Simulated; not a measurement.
Na₂S — ²³Na NMR of the central transition

Cell: a computed structure from the Materials Project (it need not be an observed phase).

Space group Pnma (No. 62); a = 7.0640, b = 4.2927, c = 8.3111 Å.

```
site  Wyckoff  site symmetry       x       y       z
 Na1       4c            .m.  0.6450  0.2500  0.0729
 Na2       4c            .m.  0.9790  0.7500  0.1680
   S       4c            .m.  0.2531  0.2500  0.1123
```

One atom of each set is listed.

Method: Kohn–Sham DFT, PBE, plane waves and PAW, scalar-relativistic, 420 eV cutoff, Γ-centred 4×7×4 k-points, Fermi–Dirac smearing 0.02 eV.

²³Na has I = 3/2 and Q = 104.0 mb (Pyykkö 2018); at 16.4 T its Larmor frequency is ν₀ = 184.8 MHz. Only the quadrupole interaction is simulated: positions count from each site's isotropic chemical shift, and J coupling is left out, as are shift anisotropy and dipolar coupling, which fast spinning averages.

(1) Give C_Q, η, the quadrupolar product P_Q = |C_Q|(1 + η²/3)^½, the second-order isotropic shift and the breadth of the pattern (fast magic-angle spinning) for each Na site.

Results:

(1) 

```
site                                   first shell  C_Q (MHz)     η  P_Q (MHz)  δ_QIS (ppm)  breadth (kHz)
 Na1                            4 S at 2.72–2.79 Å      -1.49  0.37       1.53        -1.71          0.728
 Na2  5 S at 2.85–3.24 Å; also 8 Na at 3.26–3.53 Å       1.02  0.02       1.02       -0.764          0.305
```

δ_QIS = −(ν_Q²/30ν₀²)[I(I+1) − 3/4](1 + η²/3) × 10⁶ ppm with ν_Q = 3|C_Q|/[2I(2I−1)]; it falls as 1/B₀² in ppm, and the breadth as 1/B₀ in kHz.

The run behind this (12 atoms in its input) needed 33 s of wall time on one thread of Arm Neoverse V2. The command was `dft run input.yaml --threads 1 --pin off --max-ram 2560MiB --backend cpu --events-out ev --progress --plain --runs-dir out`. The host was shared, so the time is rough. The program was a development build.
